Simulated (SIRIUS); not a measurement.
Crystal: Mg3Sb2.

```
CELL_PARAMETERS angstrom
4.58200 0.00000 0.00000
-2.29100 3.96813 0.00000
0.00000 0.00000 7.24400
ATOMIC_POSITIONS crystal
Sb 0.66667 0.33333 0.76500
Sb 0.33333 0.66667 0.23500
Mg 0.00000 0.00000 0.00000
Mg 0.66667 0.33333 0.37000
Mg 0.33333 0.66667 0.63000
```

* Program: SIRIUS 7.12.0
* Task: single point
* Functional: PBEsol
* Potentials or basis: all-electron FP-LAPW
* Cutoff: 158 eV
* Basis: apw+lo standard
* k mesh: 7 × 7 × 4
* Occupations: fermi-dirac, width 0.05 eV
* Spin: no spin polarisation

On this cell: largest force 0.455 eV/Å; band gap on the k mesh 0.36 eV, indirect (least direct gap 1.11 eV).

The same run follows on a disturbed copy (atoms moved at random):

```
Sb Mg
1.0
     4.58200    0.00000    0.00000
    -2.29100    3.96813    0.00000
     0.00000    0.00000    7.24400
Sb Mg
2 3
Cartesian
  2.3316 1.3566 5.5101
  0.0094 2.6437 1.7247
  -0.0453 0.0493 0.0083
  2.2829 1.2982 2.6721
  -0.0477 2.6782 4.5780
```

**Question.** What does the disturbed cell give?

**Answer.** The energy moves by +9.0 meV/atom; largest force 0.743 eV/Å; band gap on the k mesh 0.39 eV, indirect (least direct gap 1.14 eV).

Forces on the atoms (eV/Å):
```
Sb  -0.354 -0.055  0.651
Sb  -0.070 -0.048 -0.582
Mg   0.033 -0.035 -0.013
Mg   0.044  0.135 -0.170
Mg   0.347  0.003  0.114
```

Caveats: spin-orbit coupling is left out, which moves the levels of the heavy elements; an odd mesh through Γ misses points on the zone boundary, where band edges often lie.

Run times: of two timed runs behind this (PBEsol single point; inputs of 5 atoms), the shorter took 5.2 min of wall time and the longer 16 min, on one thread of Arm Neoverse V2. The hosts were shared with other jobs, which can slow a run.
